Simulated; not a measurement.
HgF:

```xyz
4
Lattice="-1.8300 1.8300 5.4500 1.8300 -1.8300 5.4500 1.8300 1.8300 -5.4500" Properties=species:S:1:pos:R:3 pbc="T T T"
Hg    0.0000    0.0000    9.6901
Hg    0.0000    0.0000    1.2099
F     0.0000    0.0000    7.3793
F     0.0000    0.0000    3.5207
```

Base run:

* Program: an electronic-structure code
* Functional: PBE
* Potentials or basis: built-in PAW
* Cutoff: 420 eV (not typed: the program's choice for these potentials)
* k mesh: 10 × 10 × 10
* Occupations: gaussian, width 0.02 eV
* Spin: no spin polarisation

Its results: band gap on the k mesh 1.36 eV, indirect (least direct gap 2.22 eV); pressure 4.0 GPa; largest force 2.554 eV/Å.

Q: The run is repeated on the same cell with these changes: functional from PBE to PBEsol. What comes out?

A: Band gap on the k mesh 1.31 eV, indirect (least direct gap 2.17 eV); pressure -0.5 GPa; largest force 2.503 eV/Å.

PBEsol binds more tightly than PBE, so the same cell stands under less pressure.

Caveats: spin-orbit coupling is left out, which moves the levels of the heavy elements; forces of over 1 eV/Å show positions far from the minimum, so gaps and moduli don't describe the material at rest; the PAW data sets come from PBE, with cores solved anew for the run's functional, which leaves a small shift of forces and pressure (some runs).

A k mesh can miss the band edges.

Wall-clock times with 4 atoms in the input: PBEsol single point, 4.8 s; PBE single point, 4.9 s. They ran on 2 threads of Intel Xeon at 2.7 GHz. Launch command: `dft run input.yaml --threads 2 --pin off --max-ram 5632MiB --backend cpu --events-out ev --progress --plain --runs-dir out`. Each time covers all that its run computed. The hosts were shared, so the times are rough. The program was a development build.
